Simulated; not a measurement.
The elements of this relaxed crystal are hidden behind letters.

```
lattice vectors (Å)
   4.1963    0.0000    0.0000
   0.0000    4.1963    0.0000
   0.0000    0.0000    6.0199
fractional positions
X 0.5000 0.5000 0.5000
Z 0.0000 0.0000 0.0000
Q 0.0000 0.5000 0.7270
Q 0.5000 0.0000 0.2730
```

The calculation used an electronic-structure code, DFT PBE, scalar-relativistic, plane waves, PAW. Plane waves to 420 eV, an 8×8×6 mesh through Γ for the 4-atom cell and 0.02 eV Gaussian smearing; no spin polarisation.

```
Space group                              : P-4m2 (No. 115)
Conventional cell                        : a = 4.196 Å, c = 6.020 Å
Volume per atom                          : 26.50 Å³
Density                                  : 5.26 g/cm³
Formation energy                         : −0.660 eV/atom
Gap on the 8×8×6 mesh of the 4-atom cell : 0.70 eV
```

Energies are uncorrected and count from the elements' standard states at the same level.

Problem. X is a d-block element of period 4, Z is a d-block element of period 5 and Q is a p-block element of period 4. Which elements are they?

Solution. X = Zn, Z = Cd, Q = Se, so the formula is ZnCdSe2. Density times volume gives a mean mass of 5.26 × 26.50/1.6605 = 83.9 u per atom, and this set has 83.9 u. Around Zn lie 4 Se at 2.50 Å; around Cd lie 4 Se at 2.67 Å; Se is surrounded by 2 Zn at 2.50 Å and 2 Cd at 2.67 Å. Other sets within the hints have nearly the same mass, so mass alone doesn't settle it; this one was computed.

Kohn–Sham gaps at this level usually fall short of measured ones. A later test with randomly moved atoms came back to the same energy, though modes that don't fit the test's cell weren't probed.

Wall-clock times with 4 atoms in the input, where recorded: PBE single point, 15 s; PBE cell relaxation, 2.2 min. They ran on one thread of Intel Xeon at 2.7 GHz. Launch command: `dft run input.yaml --threads 1 --pin off --max-ram 2560MiB --backend cpu --events-out ev --progress --plain --runs-dir out`. The times give a sense of scale, and aren't a controlled comparison. The hosts were shared with other jobs. The program was a development build.
